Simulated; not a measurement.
Runs of the program on CS2. The structure is orthorhombic, space group Cmce (No. 64). Conventional cell: a = 7.292 Å, b = 5.989 Å, c = 9.851 Å, α = 90.00°, β = 90.00°, γ = 90.00°. S (site symmetry m) is surrounded by 1 C at 1.56 Å. Around C (site symmetry 2/m) lie 2 S at 1.56 Å. The cell comes from a database or a generator and needn't be the stable form of this composition.

```csv
task,level,cutoff (eV),basis error allowed,gap on the mesh (eV),pressure (GPa),largest force (eV/Å)
band structure,PBEsol,472,0.002 eV/atom,3.41,-0.1,0.05
band structure,r2SCAN,472,0.002 eV/atom,3.74,(a),0.23
band structure,PBE,472,0.002 eV/atom,(b),0.4,0.23
single point,PBEsol,518,0.001 eV/atom,3.41,-0.1,0.05
band structure,LDA,474,0.002 eV/atom,3.32,-1.2,0.25
```

Alike in all rows: potentials or basis all-electron LAPW, scalar-relativistic; no spin polarisation; cell as given; k mesh 6 × 6 × 3; smearing fermi-dirac 0.05 eV.

Task: Estimate the missing entries.

Result: (a) -0.7; (b) 3.42.

Caveats: an odd mesh through Γ misses points on the zone boundary, where band edges often lie (some runs).

Not every run made on this cell is shown here.

Wall-clock times with 6 atoms in the input: PBEsol single point, 44 s; PBEsol band structure, 80 s; PBE band structure, 80 s; LDA band structure, 81 s; r2SCAN band structure, 86 s. They ran on 4 threads of AMD EPYC 7R43 (Zen 3) or Arm Neoverse V1. Each time covers all that its run computed. The hosts were shared, and the program was a development build.
